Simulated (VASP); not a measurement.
# LiTaO3 (R3c) in VASP: dielectric tensor with LDA

Aim: the dielectric tensor of LiTaO3 with LDA.

All numbers are computed with VASP 6.6.1; they aren't measurements. Logs are shortened: lines on timing, memory, paths and dates and some standing lists are left out, and cuts for length are marked.

## (1) Starting point

It takes space group R3c (No. 161, trigonal). Conventional cell: a = 5.076 Å, b = 5.076 Å, c = 13.673 Å, α = 90.00°, β = 90.00°, γ = 120.00°. Li (site symmetry 3) is surrounded by 6 O at 1.99 to 2.26 Å. Ta (site symmetry 3) has 6 O at 1.91 to 2.04 Å as nearest neighbours. Around O (site symmetry 1) lie 2 Ta at 1.91 to 2.04 Å and 1 Li at 1.99 Å.

## (2) Dielectric tensor, LDA

The input, INCAR:

```
SYSTEM = LiTaO3
PREC     = Accurate       ! precision mode
ENCUT    = 600            ! plane-wave cutoff, eV
EDIFF    = 1E-8           ! SCF threshold, eV
ISMEAR   = 0              ! smearing method
SIGMA    = 0.03           ! smearing width, eV
LREAL    = .False.        ! projectors in reciprocal space
LASPH    = .True.         ! aspherical terms in the spheres
NELM     = 80             ! most SCF steps
ALGO     = Fast           ! electronic algorithm
ISIF     = 2              ! what is computed and relaxed
LWAVE    = .False.        ! write WAVECAR
LCHARG   = .False.        ! write CHGCAR
GGA      = CA             ! functional
LEPSILON = .True.         ! dielectric tensor by DFPT
KPAR     = 4
```

The input, KPOINTS:

```
regular mesh
0
Gamma
  9 9 8
  0 0 0
```

The input, POSCAR:

```
LiTaO3                                  
1.0
    2.5380949056      1.4653697770      4.5577880262
   -2.5380949056      1.4653697770      4.5577880262
    0.0000000000     -2.9307395539      4.5577880262
  Li              Ta              O             
     2     2     6
Direct
     0.2834758681096325    0.2834758681096325    0.2834758681096325
     0.7834758681096325    0.7834758681096325    0.7834758681096325
     0.9990384861942363    0.9990384861942363    0.9990384861942363
     0.4990384861942362    0.4990384861942362    0.4990384861942362
     0.1125010662522388    0.3717218540563427    0.7243627253875599
     0.7243627253875599    0.1125010662522388    0.3717218540563427
     0.3717218540563427    0.7243627253875599    0.1125010662522388
     0.2243627253875598    0.8717218540563427    0.6125010662522388
     0.8717218540563427    0.6125010662522388    0.2243627253875598
     0.6125010662522388    0.2243627253875598    0.8717218540563427
```

Potentials or basis: VASP PAW LDA potentials, release 64 (Li_sv, Ta_pv, O).

Command:

```sh
> cat potpaw_LDA.64/Li_sv/POTCAR potpaw_LDA.64/Ta_pv/POTCAR potpaw_LDA.64/O/POTCAR > POTCAR
> mpirun -np 4 vasp_std > vasp.out
```

OUTCAR:

```text
SYSTEM = LiTaO3
   PREC = Accurate
   ENCUT = 600
   EDIFF = 1E-8
   ISMEAR = 0
   LREAL = .False.
   LASPH = .True.
   NELM = 80
   ISIF = 2
   GGA = CA
   LEPSILON = .True.

 ion  position               nearest neighbor table
   1  0.283  0.283  0.283-  10 1.99   8 1.99   9 1.99   5 2.26   6 2.26   7 2.26   4 2.95   3 3.01
                             3 3.01   3 3.01
   2  0.783  0.783  0.783-   6 1.99   7 1.99   5 1.99   9 2.26  10 2.26   8 2.26   3 2.95   4 3.01
                             4 3.01   4 3.01
   3  0.999  0.999  0.999-   6 1.91   5 1.91   7 1.91   8 2.04  10 2.04   9 2.04   2 2.95   1 3.01
                             1 3.01   1 3.01
   4  0.499  0.499  0.499-  10 1.91   9 1.91   8 1.91   7 2.04   6 2.04   5 2.04   1 2.95   2 3.01
                             2 3.01   2 3.01
   5  0.113  0.372  0.724-   3 1.91   2 1.99   4 2.04   1 2.26
   6  0.724  0.113  0.372-   3 1.91   2 1.99   4 2.04   1 2.26
   7  0.372  0.724  0.113-   3 1.91   2 1.99   4 2.04   1 2.26
   8  0.224  0.872  0.613-   4 1.91   1 1.99   3 2.04   2 2.26
   9  0.872  0.613  0.224-   4 1.91   1 1.99   3 2.04   2 2.26
  10  0.613  0.224  0.872-   4 1.91   1 1.99   3 2.04   2 2.26

  LATTYP: Found a trigonal (rhomboedric) cell.
 ALAT       =     5.4187328800
 COS(alpha) =     0.5612165636

  Lattice vectors:

 A1 = (   2.5380949056,   1.4653697770,   4.5577880262)
 A2 = (  -2.5380949056,   1.4653697770,   4.5577880262)
 A3 = (   0.0000000000,  -2.9307395539,   4.5577880262)

Analysis of symmetry for initial positions (statically):
=====================================================================
 Subroutine PRICEL returns:
 Original cell was already a primitive cell.

 Routine SETGRP: Setting up the symmetry group for a
 trigonal (rhombohedral) supercell.

 Subroutine GETGRP returns: Found  6 space group operations
 (whereof  3 operations were pure point group operations)
 out of a pool of 12 trial point group operations.

The static configuration has the point symmetry C_3 .
 The point group associated with its full space group is C_3v.

Analysis of symmetry for dynamics (positions and initial velocities):
=====================================================================
 Subroutine PRICEL returns:
 Original cell was already a primitive cell.

 Routine SETGRP: Setting up the symmetry group for a
 trigonal (rhombohedral) supercell.

 Subroutine GETGRP returns: Found  6 space group operations
 (whereof  3 operations were pure point group operations)
 out of a pool of 12 trial point group operations.

The dynamic configuration has the point symmetry C_3 .
 The point group associated with its full space group is C_3v.

[... 1213 lines left out ...]
          23.475797     0.000000     0.000000
           0.000000    23.475797     0.000000
           0.000000     0.000000     8.433434
 ------------------------------------------------------

 Free energy of the ion-electron system (eV)
  ---------------------------------------------------
  ---------------------------------------------------
  free energy    TOTEN  =        -5.38739644 eV

  energy without entropy =       -5.38739644

------------------------ aborting loop because EDIFF is reached ----------------------------------------

--------------------------------------- Ionic step        2  -------------------------------------------

------------------------ aborting loop because EDIFF is reached ----------------------------------------

--------------------------------------- Ionic step        3  -------------------------------------------

 Free energy of the ion-electron system (eV)
  ---------------------------------------------------
  ---------------------------------------------------
  free energy    TOTEN  =        -2.08163885 eV

  energy without entropy =       -2.08163885

------------------------ aborting loop because EDIFF is reached ----------------------------------------

 PIEZOELECTRIC TENSOR FIELD DIRECTION 3  (e Angst)
 -----------------------------------------------------------------------------
    -1.61257 -0.00000  0.00000           ( -0.01892 -0.00000  0.00000)
     0.00000 -1.61257  0.00000           (  0.00000 -0.01892 -0.00000)
     0.00000  0.00000  3.24379           (  0.00000 -0.00000 -0.04289)

 PIEZOELECTRIC TENSOR FIELD DIRECTION 3  (C/m^2)
 -----------------------------------------------------------------------------
    -0.25402 -0.00000  0.00000
     0.00000 -0.25402  0.00000
     0.00000  0.00000  0.51098

 MACROSCOPIC STATIC DIELECTRIC TENSOR (including local field effects in DFT)
 ------------------------------------------------------
          22.818055     0.000000     0.000000
           0.000000    22.818055     0.000000
           0.000000     0.000000     8.230296
 ------------------------------------------------------

 PIEZOELECTRIC TENSOR (including local field effects)  for field in x, y, z        (e  Angst)
          XX          YY          ZZ          XY          YZ          ZX
  --------------------------------------------------------------------------------
  x     0.00000     0.00000     0.00000     0.69288     0.00000     0.32419
  y     0.69288    -0.69288     0.00000     0.00000     0.32411     0.00000
  z    -1.61257    -1.61257     3.24379     0.00000     0.00000     0.00000

 PIEZOELECTRIC TENSOR (including local field effects)  for field in x, y, z        (C/m^2)
          XX          YY          ZZ          XY          YZ          ZX
  --------------------------------------------------------------------------------
  x     0.00000     0.00000     0.00000     0.10915     0.00000     0.05107
  y     0.10915    -0.10915     0.00000     0.00000     0.05106     0.00000
  z    -0.25402    -0.25402     0.51098     0.00000     0.00000     0.00000

 BORN EFFECTIVE CHARGES (including local field effects) (in |e|, cummulative output)
 ---------------------------------------------------------------------------------
 ion    1
    1     1.24871    -0.24272     0.00000
    2     0.24272     1.24871     0.00000
    3    -0.00000     0.00000     1.03562
 ion    2
    1     1.24871     0.24272     0.00000
    2    -0.24272     1.24871     0.00000
    3     0.00000     0.00000     1.03562
 ion    3
    1     7.23978     2.32325     0.00000
    2    -2.32325     7.23978     0.00000
    3    -0.00000     0.00000     7.46397
 ion    4
    1     7.23978    -2.32325     0.00000
    2     2.32325     7.23978     0.00000
    3     0.00000     0.00000     7.46397
 ion    5
[... 8 lines left out ...]
    1    -3.45010     0.82480    -1.72940
    2     0.82992    -2.20890     0.94077
    3    -1.71131     0.79740    -2.83320
 ion    8
    1    -3.45010    -0.82480     1.72940
    2    -0.82992    -2.20890     0.94077
    3     1.71131     0.79740    -2.83320
 ion    9
    1    -1.80268    -0.12122    -0.04997
    2    -0.12633    -3.85632    -1.96809
    3    -0.16509    -1.88073    -2.83320
 ion   10
    1    -3.23571     0.95370    -1.67944
    2     0.94858    -2.42328     1.02732
    3    -1.54622     1.08334    -2.83320
```

OSZICAR:

```text
N       E                     dE             d eps       ncg     rms          rms(c)
DAV:   1     0.638958436783E+03    0.63896E+03   -0.38115E+04 14060   0.197E+03
DAV:   2    -0.552448139755E+02   -0.69420E+03   -0.67159E+03 17232   0.512E+02
DAV:   3    -0.105618486354E+03   -0.50374E+02   -0.50117E+02 18860   0.134E+02
[... 12 lines left out ...]
RMM:  18    -0.208163693352E+01   -0.64594E-06   -0.28936E-05 32735   0.888E-04    0.808E-05
RMM:  19    -0.208163765613E+01   -0.72261E-06   -0.29037E-05 32307   0.742E-04    0.185E-05
RMM:  20    -0.208163772717E+01   -0.71039E-07   -0.30556E-05 30585   0.648E-04    0.410E-05
RMM:  21    -0.208163806569E+01   -0.33852E-06   -0.33356E-05 30288   0.583E-04    0.153E-05
RMM:  22    -0.208163868876E+01   -0.62307E-06   -0.38127E-05 30229   0.546E-04    0.222E-05
RMM:  23    -0.208163885050E+01   -0.16175E-06   -0.39371E-05 26465   0.519E-04    0.626E-06
```

stdout:

```text
[... 87 lines left out ...]
```

Run time: 2.5 h. Hardware: 4 MPI ranks of Intel Xeon Platinum 8259CL at 2.50GHz (Skylake/Cascade Lake), shared host; peak memory 3.1 GiB.

What came out:

```yaml
Band_gap_on_the_k_mesh: 3.74 eV, indirect (least direct gap 3.77 eV)
Electronic_dielectric_tensor_diagonal: 22.82, 22.82, 8.23
Born_charges_mean_of_the_diagonal: Li +1.18; Ta +7.31; O -2.83 e
```

Electronic dielectric tensor:
```
22.82  0.00  0.00
 0.00 22.82  0.00
 0.00  0.00  8.23
```

Born effective charge tensors (e):
atom 1, Li
```
 1.25 -0.24  0.00
 0.24  1.25  0.00
 0.00  0.00  1.04
```
atom 2, Li
```
 1.25  0.24  0.00
-0.24  1.25  0.00
 0.00  0.00  1.04
```
atom 3, Ta
```
 7.24  2.32  0.00
-2.32  7.24  0.00
 0.00  0.00  7.46
```
atom 4, Ta
```
 7.24 -2.32  0.00
 2.32  7.24  0.00
 0.00  0.00  7.46
```
atom 5, O
```
-1.80  0.12  0.05
 0.13 -3.86 -1.97
 0.17 -1.88 -2.83
```
atom 6, O
```
-3.24 -0.95  1.68
-0.95 -2.42  1.03
 1.55  1.08 -2.83
```
atom 7, O
```
-3.45  0.82 -1.73
 0.83 -2.21  0.94
-1.71  0.80 -2.83
```
atom 8, O
```
-3.45 -0.82  1.73
-0.83 -2.21  0.94
 1.71  0.80 -2.83
```
atom 9, O
```
-1.80 -0.12 -0.05
-0.13 -3.86 -1.97
-0.17 -1.88 -2.83
```
atom 10, O
```
-3.24  0.95 -1.68
 0.95 -2.42  1.03
-1.55  1.08 -2.83
```

Caveat: spin-orbit coupling is left out, which moves the levels of the heavy elements; an odd mesh through Γ misses points on the zone boundary, where band edges often lie.
